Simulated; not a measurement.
Mo2N: how the energy converges with the cutoff

Mo2N, P1, a = 4.921 Å, b = 4.948 Å, c = 4.938 Å, α, β, γ = 129.3°, 130.1°, 74.1°. The program: PBE, PAW, cutoff varied, Γ-centred 8×8×10 mesh on 6 atoms, Gaussian smearing 0.10 eV; no spin polarisation. Single points at one geometry with displaced atoms, the cutoff alone changed; ΔE is the energy at zero smearing over the run at 600 eV. The runs up to 350 eV lie under the cutoff recommended for these PAW datasets.

```tsv
cutoff (eV)	ΔE (meV/atom)
200	3320.70
250	664.33
300	?
350	23.62
420	2.41
```

Question: Assume ΔE falls exponentially with the cutoff, fit y = ln ΔE against x, the cutoff in eV, to the other rows, and predict the missing value.

Answer: y = 8.108, 6.499, 3.162, 0.880. Means x = 305.0, y = 4.6622; Σ(Δx)² = 29300, ΣΔxΔy = -965.3; the slope is their ratio. y = 14.71 − 0.03295 x, a factor of ten per 70 eV. At 300 eV this gives ΔE = 124.59 meV/atom. The run gave 132.35, a ratio of 0.94. The decay is steady over these rows.

Cost: 6 runs of about 6.2 core-minutes in all, on Arm Neoverse V2 (shared hosts).